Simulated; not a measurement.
The system is CuNi.

```
Cu Ni
1.0
     2.47156    0.00000    0.00000
    -1.23578    2.14044    0.00000
     0.00000    0.00000    4.09997
Cu Ni
1 1
Direct
  0.00000 0.00000 0.50000
  0.66667 0.33333 0.00000
```

The cell comes from a database or a generator and needn't be the stable form of this composition.

Base run:

```yaml
Program: an electronic-structure code
Functional: PBEsol
Potentials_or_basis: all-electron LAPW, scalar-relativistic
Cutoff: 319 eV (chosen from the basis error)
Basis_error_allowed: 0.001 eV/atom
k_mesh: 12 × 12 × 7
Occupations: fermi-dirac, width 0.05 eV
Spin: collinear spin, ferromagnetic start
Starting_moments: "[0.6, 1.0] μB"
```

Its results: pressure -1.3 GPa; net moment 0.00 μB per cell.

Question: The run is repeated on the same cell with these changes: functional from PBEsol to PBE. What comes out?

Answer: Pressure 8.5 GPa; net moment 0.00 μB per cell.

PBE binds less tightly than PBEsol, so the same cell stands under more pressure.

Caveats: the starting moments weren't kept.

Wall-clock times with 2 atoms in the input: PBEsol band structure, 2.1 min; PBE band structure, 2.4 min. They ran on 2 threads of Intel Xeon at 2.5 GHz (Skylake/Cascade Lake). The times give a sense of scale, and aren't a controlled comparison. The hosts were shared, so the times are rough. The program was a development build.
